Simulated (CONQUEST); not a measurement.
The system is GaSb.

```
Sb Ga
1.0
     4.32608    0.00000    0.00000
     0.00000    4.32608    0.00000
     0.00000    0.00000    6.11800
Sb Ga
2 2
Direct
  0.49801 0.00391 0.74559
  0.99801 0.50391 0.24559
  0.00478 0.99357 0.00356
  0.50478 0.49357 0.50356
```

The cell isn't the ideal one: atoms moved at random, drawn with an rms of 0.05 Å.

Base run:

| Property | Result |
| --- | --- |
| Program | CONQUEST 1.3 |
| Functional | PBE |
| Potentials or basis | PseudoDojo NC PBE, SZP, grid cutoff 120 Ha |
| k mesh | 6 × 6 × 5 |
| Occupations | fermi-dirac, width 0.05 eV |
| Spin | no spin polarisation |

Its results: band gap on the k mesh 0.11 eV; pressure 5.2 GPa; largest force 0.757 eV/Å.

Task: The run is repeated on the same cell with these changes: potentials or basis from PseudoDojo NC PBE, SZP, grid cutoff 120 Ha to PseudoDojo NC PBE, DZP, grid cutoff 120 Ha. What comes out?

Result: Band gap on the k mesh 0.14 eV; pressure 2.7 GPa; largest force 0.625 eV/Å.

Caveats: spin-orbit coupling is left out, which moves the levels of the heavy elements; an odd mesh through Γ misses points on the zone boundary, where band edges often lie; the basis of atomic orbitals isn't converged, which shifts pressures, moduli and gaps; the atomic basis is small (some runs); the box holds several primitive cells, so bands are folded and the points are those of the box's own zone (some runs).

Of two timed runs behind this (PBE single point), the shorter needed 32 s of wall time and the longer 49 s, on one thread of Intel Xeon 6975P-C (Granite Rapids). Launch command: `Conquest`. The hosts were shared, so the times are rough.
